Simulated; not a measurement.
# PIr2: straining the crystal, a shear that moves c along a

One table from this session's results is given with a row withheld; the runs are named, their logs left out.

Computed with an electronic-structure code (DFT r2SCAN, scalar-relativistic, plane waves, PAW, unless a step's input says otherwise).

2 further runs of the same task are left out: 2 set aside as unsound or not needed.

## The starting structure

Symmetry: Fm-3m, No. 225, cubic system. The conventional cell has a = 5.548 Å, b = 5.548 Å, c = 5.548 Å, α = 90.00°, β = 90.00°, γ = 90.00°. P (site symmetry m-3m) is surrounded by 8 Ir at 2.40 Å. Ir (site symmetry -43m) has 4 P at 2.40 Å as nearest neighbours.

Structure file:

```cif
data_structure
_symmetry_space_group_name_H-M 'Fm-3m'
_symmetry_Int_Tables_number 225
_cell_length_a 5.5477
_cell_length_b 5.5477
_cell_length_c 5.5477
_cell_angle_alpha 90.000
_cell_angle_beta 90.000
_cell_angle_gamma 90.000
_cell_volume 170.74
loop_
_atom_site_label
_atom_site_type_symbol
_atom_site_symmetry_multiplicity
_atom_site_Wyckoff_symbol
_atom_site_fract_x
_atom_site_fract_y
_atom_site_fract_z
_atom_site_occupancy
P1 P 4 a 0.00000 0.00000 0.00000 1
Ir1 Ir 8 c 0.75000 0.75000 0.25000 1
```

Set-up of the first run:

The input, input.yaml:

```yaml
crystal:
  lattice:
    - [2.7738467636, 2.7738467636, 0.0]
    - [-2.7738467636, 2.7738467636, 0.0]
    - [0.0, 0.0, 5.5476935273]
  atoms:
    - { symbol: P, position: [0.0, 0.0, 0.0] }
    - { symbol: P, position: [0.5, 0.5, 0.5] }
    - { symbol: Ir, position: [0.0, 0.5, 0.75] }
    - { symbol: Ir, position: [0.5, 0.0, 0.75] }
    - { symbol: Ir, position: [0.5, 0.0, 0.25] }
    - { symbol: Ir, position: [0.0, 0.5, 0.25] }
basis:
  ecutwfc: 500
kpoints:
  mp_grid: { grid: [10, 10, 6] }
hamiltonian:
  xc: r2scan
scf:
  occupations: { method: gaussian, width: 0.1 }
output:
  forces: true
  stress: true
  eigenvalues: true
```

On the command line:

```bash
> dft run input.yaml --threads 1 --pin off --max-ram 2560MiB --backend cpu --events-out ev --progress --plain --runs-dir out
```

Steps of the session up to this table: The unstrained reference; The cell strained by +1.5 %; At +3.0 %; The cell strained by +4.5 %; The cell strained by +6.0 %; The cell strained by +9.0 %.

One of the session's tables, all rows but one given; the rest of the session is left out.

It belongs to the step «Energy and stress against strain (a metal throughout)». Lengths are those of the vectors of the cell that was run; stresses in GPa:

```
strain (%)  ΔE (meV/atom)
      +0.0            0.0
      +1.5              ?
      +3.0            2.0
      +4.5            4.4
      +6.0            7.9
      +9.0           18.9
```

**Question.** Estimate the row for strain (%) = +1.5.

Worked estimate for «ΔE (meV/atom)». A straight line through the neighbours (0.0, 0.0) and (3.0, 2.0) gives 0.0 + (2.0 − 0.0) × (1.5 − 0.0) / (3.0 − 0.0) = 1.0; a parabola fitted to 3 rows on both sides gives 0.5.

The run gave: ΔE (meV/atom): 0.5. In «ΔE (meV/atom)» the line misses by +0.5 and the parabola by 0.0.

ΔE is over the unstrained cell. Stress in GPa, positive in compression, on the Cartesian axes of the input. 

Limits of these values: Warnings in the runs' records: stress scf threshold loose.

Wall times: r2SCAN single point (6 atoms), 17 s on one thread of Intel Xeon 6975P-C (Granite Rapids); r2SCAN cell relaxation (3 atoms), 42 s on one thread of Arm Neoverse V2; r2SCAN relaxation (5 runs, 6 atoms), 94 s to 2 min each on one thread of Intel Xeon 6975P-C (Granite Rapids). This isn't a like-for-like benchmark. The hosts were shared with other jobs. The program was a development build.
